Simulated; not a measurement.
## ZrTiN2: computed properties

These are results of an electronic-structure code, DFT PBE, scalar-relativistic, plane waves, PAW, not measurements.

Cutoff 420 eV; k points 15×15×15 on the computed 4-atom cell (Γ-centred); Gaussian smearing, width 0.10 eV; no spin polarisation.

The structure is relaxed at this level of theory with its symmetry kept. Whether it is the stable form of this composition wasn't checked.

```
Zr Ti N
1.0
     1.56941    0.90610    5.09744
    -1.56941    0.90610    5.09744
     0.00000   -1.81220    5.09744
Zr Ti N
1 1 2
Direct
  0.50000 0.50000 0.50000
  0.00000 0.00000 0.00000
  0.74456 0.74456 0.74456
  0.25544 0.25544 0.25544
```

* Space group: R-3m (No. 166)
* Volume per atom: 10.87 Å³
* Formation energy from the elements' standard states (uncorrected): -1.675 eV/atom
* Kohn–Sham band gap: none (metal)
* Density of states at the Fermi level: 1.60 states/eV per cell
* Löwdin character within 0.5 eV of the Fermi level: Ti 3d 56 %, Zr 4d 27 %, N 2p 15 %
* Bader charges (e): Zr (1 in the cell) 1.90, Ti (1 in the cell) 1.74, N (2 in the cell) -1.82

A ferromagnetic start lost its moments in a first run, so spin was left out; other magnetic orders weren't tried.

Cost: 4 timed runs behind this (inputs of 2 to 4 atoms) took 4 to 77 s of wall time each, on 1 to 4 threads (processor not recorded). Among them: PBE single point, 77 s on one thread. The program was a development build.
